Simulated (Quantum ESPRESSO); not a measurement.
# NbC (Niobocarbide) (P1) in Quantum ESPRESSO: convergence with wavefunction cutoff

Aim: find how far wavefunction cutoff must go before the results for NbC (Niobocarbide) settle, at PBE. This setting moves, with any that are tied to it; all else stays.

All numbers are computed with Quantum ESPRESSO 7.5; they aren't measurements. Logs are shortened: lines on timing, memory, paths and dates and some standing lists are left out, and cuts for length are marked.

### 1 The cell of the first run

The typed cell holds 2 atoms: a = 3.160 Å, b = 3.160 Å, c = 3.160 Å, α = 60.00°, β = 60.00°, γ = 60.00°.

The cell isn't the ideal one: atoms moved at random, drawn with an rms of 0.15 Å.

### 2 With wavefunction cutoff 28 Ry

Input file pw.in:

```
&CONTROL
  calculation = 'scf'
  prefix = 'pwscf'
  outdir = './tmp'
  pseudo_dir = './pseudo'
  tprnfor = .true.
  tstress = .true.
  disk_io = 'nowf'
/
&SYSTEM
  ibrav = 0
  nat = 2
  ntyp = 2
  ecutwfc = 28
  nbnd = 15
  occupations = 'smearing'
  smearing = 'mp'
  degauss = 0.00367493
/
&ELECTRONS
  conv_thr = 4d-10
  electron_maxstep = 120
  mixing_beta = 0.5
/
ATOMIC_SPECIES
Nb    92.9064 Nb_ONCV_PBE-1.2.upf
C     12.0110 C_ONCV_PBE-1.2.upf
CELL_PARAMETERS angstrom
   0.0000000000    2.2345500000    2.2345500000
   2.2345500000    0.0000000000    2.2345500000
   2.2345500000    2.2345500000    0.0000000000
ATOMIC_POSITIONS crystal
Nb    -0.0221150000   -0.0061680000    0.0431440000
C      0.5500740000    0.4655750000    0.4601590000
K_POINTS automatic
8 8 8 0 0 0
```

Potentials or basis: SG15 PBE 1.2.

On the command line:

```bash
OMP_NUM_THREADS=1 pw.x -in pw.in > pw.out
```

pw.out:

```text
This program is part of the open-source Quantum ESPRESSO suite
     for quantum simulation of materials; please cite
[... 6 lines left out ...]
     --------------------
     sticks:   dense  smooth     PW     G-vecs:    dense   smooth      PW
     Sum         271     271     91                 2975     2975     609

     Using Slab Decomposition

     bravais-lattice index     =            0
     lattice parameter (alat)  =       5.9718  a.u.
     unit-cell volume          =     150.5902 (a.u.)^3
     number of atoms/cell      =            2
     number of atomic types    =            2
     number of electrons       =        17.00
     number of Kohn-Sham states=           15
     kinetic-energy cutoff     =      28.0000  Ry
     charge density cutoff     =     112.0000  Ry
     scf convergence threshold =      4.0E-10
     mixing beta               =       0.5000
     number of iterations used =            8  plain     mixing
     Exchange-correlation= PBE
                           (   1   4   3   4   0   0   0)

     celldm(1)=   5.971782  celldm(2)=   0.000000  celldm(3)=   0.000000
     celldm(4)=   0.000000  celldm(5)=   0.000000  celldm(6)=   0.000000

[... 8 lines left out ...]
               b(3) = (  0.707107  0.707107 -0.707107 )

     PseudoPot. # 1 for Nb read from file:
     Nb_ONCV_PBE-1.2.upf
     Pseudo is Norm-conserving, Zval = 13.0
     Generated using ONCVPSP code by D. R. Hamann
     Using radial grid of  602 points,  6 beta functions with:
                l(1) =   0
                l(2) =   0
                l(3) =   1
                l(4) =   1
                l(5) =   2
                l(6) =   2

     PseudoPot. # 2 for C  read from file:
     C_ONCV_PBE-1.2.upf
     Pseudo is Norm-conserving, Zval =  4.0
     Generated using ONCVPSP code by D. R. Hamann
     Using radial grid of  602 points,  4 beta functions with:
                l(1) =   0
                l(2) =   0
                l(3) =   1
                l(4) =   1

     atomic species   valence    mass     pseudopotential
     Nb               13.00    92.90640     Nb( 1.00)
     C                 4.00    12.01100     C ( 1.00)

     No symmetry found

   Cartesian axes

     site n.     atom                  positions (alat units)
         1        Nb     tau(   1) = (   0.0261460   0.0148697  -0.0199991  )
         2        C      tau(   2) = (   0.6545928   0.7143426   0.7181723  )

     number of k points=   260  Methfessel-Paxton smearing, width (Ry)=  0.0037

     Number of k-points >= 100: set verbosity='high' to print them.

     Dense  grid:     2975 G-vectors     FFT dimensions: (  24,  24,  24)

     Initial potential from superposition of free atoms

     starting charge      16.8776, renormalised to      17.0000
     Starting wfcs are random

     Self-consistent Calculation

     iteration #  1     ecut=    28.00 Ry     beta= 0.50
     Davidson diagonalization with overlap
     ethr =  1.00E-02,  avg # of iterations =  8.1

     total energy              =    -124.99809838 Ry
     estimated scf accuracy    <       0.48715710 Ry

     iteration #  2     ecut=    28.00 Ry     beta= 0.50
     Davidson diagonalization with overlap
     ethr =  2.87E-03,  avg # of iterations =  2.0

     total energy              =    -125.13199441 Ry
     estimated scf accuracy    <       0.23987432 Ry

     iteration #  3     ecut=    28.00 Ry     beta= 0.50
     Davidson diagonalization with overlap
     ethr =  1.41E-03,  avg # of iterations =  1.0

     total energy              =    -125.17719519 Ry
     estimated scf accuracy    <       0.00321280 Ry

     iteration #  4     ecut=    28.00 Ry     beta= 0.50
     Davidson diagonalization with overlap
     ethr =  1.89E-05,  avg # of iterations =  3.8

     total energy              =    -125.17790512 Ry
     estimated scf accuracy    <       0.00012464 Ry

     iteration #  5     ecut=    28.00 Ry     beta= 0.50
     Davidson diagonalization with overlap
     ethr =  7.33E-07,  avg # of iterations =  2.9

     total energy              =    -125.17793151 Ry
     estimated scf accuracy    <       0.00001094 Ry

     iteration #  6     ecut=    28.00 Ry     beta= 0.50
     Davidson diagonalization with overlap
     ethr =  6.44E-08,  avg # of iterations =  1.7

     total energy              =    -125.17793281 Ry
     estimated scf accuracy    <       0.00000015 Ry

     iteration #  7     ecut=    28.00 Ry     beta= 0.50
     Davidson diagonalization with overlap
     ethr =  8.97E-10,  avg # of iterations =  2.0

     total energy              =    -125.17793285 Ry
     estimated scf accuracy    <       0.00000002 Ry

     iteration #  8     ecut=    28.00 Ry     beta= 0.50
     Davidson diagonalization with overlap
     ethr =  1.02E-10,  avg # of iterations =  1.7

     total energy              =    -125.17793285 Ry
     estimated scf accuracy    <          9.2E-10 Ry

     iteration #  9     ecut=    28.00 Ry     beta= 0.50
     Davidson diagonalization with overlap
     ethr =  5.39E-12,  avg # of iterations =  2.1

     End of self-consistent calculation

     Number of k-points >= 100: set verbosity='high' to print the bands.

     the Fermi energy is    19.0533 ev

!    total energy              =    -125.17793285 Ry
     estimated scf accuracy    <          8.3E-11 Ry
     smearing contrib. (-TS)   =      -0.00000235 Ry
     internal energy E=F+TS    =    -125.17793051 Ry

     The total energy is F=E-TS. E is the sum of the following terms:
     one-electron contribution =      -9.35145204 Ry
     hartree contribution      =      14.90673770 Ry
     xc contribution           =     -17.25870583 Ry
     ewald contribution        =    -113.47451033 Ry

     convergence has been achieved in   9 iterations

     Forces acting on atoms (cartesian axes, Ry/au):

     atom    1 type  1   force =    -0.11846766   -0.00593409    0.03078688
     atom    2 type  2   force =     0.11846766    0.00593409   -0.03078688

     Total force =     0.173307     Total SCF correction =     0.000006

     Computing stress (Cartesian axis) and pressure

          total   stress  (Ry/bohr**3)                   (kbar)     P=     -798.91
  -0.00433985  -0.00005760   0.00016214         -638.41       -8.47       23.85
  -0.00005760  -0.00608192  -0.00000732           -8.47     -894.68       -1.08
   0.00016214  -0.00000732  -0.00587098           23.85       -1.08     -863.65

=------------------------------------------------------------------------------=
   JOB DONE.
=------------------------------------------------------------------------------=
```

It took 23 s on 1 thread of Arm Neoverse V2, shared host; peak memory 0.05 GiB.

What came out:

- Free energy: -1703.1325 eV
- Largest force: 3.151 eV/Å
- Band gap on the k mesh: none (metal or under the smearing width)

### 3 With wavefunction cutoff 35 Ry

Edit pw.in of step 2 so:

```diff
@@ -13,3 +13,3 @@
   ntyp = 2
-  ecutwfc = 28
+  ecutwfc = 35
   nbnd = 15
```

Potentials or basis: SG15 PBE 1.2.

On the command line:

```bash
OMP_NUM_THREADS=1 pw.x -in pw.in > pw.out
```

Wall time 26 s (1 thread of Arm Neoverse V2, shared host); peak memory 0.06 GiB.

Results:

```yaml
Free_energy: -1706.6450 eV
Largest_force: 3.034 eV/Å
Band_gap_on_the_k_mesh: none (metal or under the smearing width)
```

### 4 With wavefunction cutoff 42 Ry

Edit pw.in of step 3 so:

```diff
@@ -13,3 +13,3 @@
   ntyp = 2
-  ecutwfc = 35
+  ecutwfc = 42
   nbnd = 15
```

On the command line:

```bash
OMP_NUM_THREADS=1 pw.x -in pw.in > pw.out
```

Run time: 25 s. Hardware: 1 thread of Arm Neoverse V2, shared host; peak memory 0.07 GiB.

Results:

```yaml
Free_energy: -1708.0789 eV
Largest_force: 3.023 eV/Å
Band_gap_on_the_k_mesh: none (metal or under the smearing width)
```

### 5 With wavefunction cutoff 49 Ry

Edit pw.in of step 4 so:

```diff
@@ -13,3 +13,3 @@
   ntyp = 2
-  ecutwfc = 42
+  ecutwfc = 49
   nbnd = 15
```

On the command line:

```bash
OMP_NUM_THREADS=1 pw.x -in pw.in > pw.out
```

Run time: 47 s. Hardware: 1 thread of Arm Neoverse V2, shared host; peak memory 0.08 GiB.

What came out:

| Property | Result |
| --- | --- |
| Free energy | -1708.5604 eV |
| Largest force | 2.982 eV/Å |
| Band gap on the k mesh | none (metal or under the smearing width) |

### 6 With wavefunction cutoff 56 Ry

Edit pw.in of step 5 so:

```diff
@@ -13,3 +13,3 @@
   ntyp = 2
-  ecutwfc = 49
+  ecutwfc = 56
   nbnd = 15
```

Potentials or basis: SG15 PBE 1.2.

On the command line:

```bash
OMP_NUM_THREADS=1 pw.x -in pw.in > pw.out
```

It took 53 s on 1 thread of Arm Neoverse V2, shared host; peak memory 0.09 GiB.

It converged, with:

```
Free energy            : -1708.6960 eV
Largest force          : 2.976 eV/Å
Band gap on the k mesh : none (metal or under the smearing width)
```

### 7 With wavefunction cutoff 63 Ry

Edit pw.in of step 6 so:

```diff
@@ -13,3 +13,3 @@
   ntyp = 2
-  ecutwfc = 56
+  ecutwfc = 63
   nbnd = 15
```

On the command line:

```bash
OMP_NUM_THREADS=1 pw.x -in pw.in > pw.out
```

Wall time 46 s (1 thread of Arm Neoverse V2, shared host); peak memory 0.11 GiB.

The run converged. Its results:

```yaml
Free_energy: -1708.7321 eV
Largest_force: 2.975 eV/Å
Band_gap_on_the_k_mesh: none (metal or under the smearing width)
```

### 8 With wavefunction cutoff 70 Ry

Edit pw.in of step 7 so:

```diff
@@ -13,3 +13,3 @@
   ntyp = 2
-  ecutwfc = 63
+  ecutwfc = 70
   nbnd = 15
```

On the command line:

```bash
OMP_NUM_THREADS=1 pw.x -in pw.in > pw.out
```

Wall time 48 s (1 thread of Arm Neoverse V2, shared host); peak memory 0.12 GiB.

The run converged. Its results:

```
Free energy            : -1708.7473 eV
Largest force          : 2.975 eV/Å
Band gap on the k mesh : none (metal or under the smearing width)
```

### 9 With wavefunction cutoff 84 Ry

Edit pw.in of step 8 so:

```diff
@@ -13,3 +13,3 @@
   ntyp = 2
-  ecutwfc = 70
+  ecutwfc = 84
   nbnd = 15
```

Potentials or basis: SG15 PBE 1.2.

On the command line:

```bash
OMP_NUM_THREADS=1 pw.x -in pw.in > pw.out
```

Wall time 95 s (1 thread of Arm Neoverse V2, shared host); peak memory 0.15 GiB.

Results (log left out):

- Free energy: -1708.7643 eV
- Largest force: 2.975 eV/Å
- Band gap on the k mesh: none (metal or under the smearing width)

### 10 With wavefunction cutoff 105 Ry

Edit pw.in of step 9 so:

```diff
@@ -13,3 +13,3 @@
   ntyp = 2
-  ecutwfc = 84
+  ecutwfc = 105
   nbnd = 15
```

On the command line:

```bash
OMP_NUM_THREADS=1 pw.x -in pw.in > pw.out
```

Run time: 2.1 min. Hardware: 1 thread of Arm Neoverse V2, shared host; peak memory 0.2 GiB.

Results (log left out):

```yaml
Free_energy: -1708.7711 eV
Pressure: 12.8 GPa
Largest_force: 2.975 eV/Å
Band_gap_on_the_k_mesh: none (metal or under the smearing width)
```

### 11 Result

```csv
wavefunction cutoff,"energy less the tightest run, at zero smearing (meV/atom)",largest force (eV/Å),SCF cycles,CPU time (s),peak memory (GiB)
28 Ry,2819.29,3.151,9,23,0.05
35 Ry,1063.08,3.034,9,26,0.06
42 Ry,346.13,3.023,8,25,0.07
49 Ry,105.39,2.982,9,47,0.08
56 Ry,37.56,2.976,9,53,0.09
63 Ry,19.50,2.975,9,46,0.11
70 Ry,11.93,2.975,9,48,0.12
84 Ry,3.39,2.975,9,95,0.15
105 Ry,0.00,2.975,9,130,0.2
```

Against the tightest run, the largest force stays within 0.005 eV/Å from 56 Ry on. Not settled before the last step: the energy (to 1 meV/atom). The tightest run that finished is the yardstick and may itself not be fully converged.
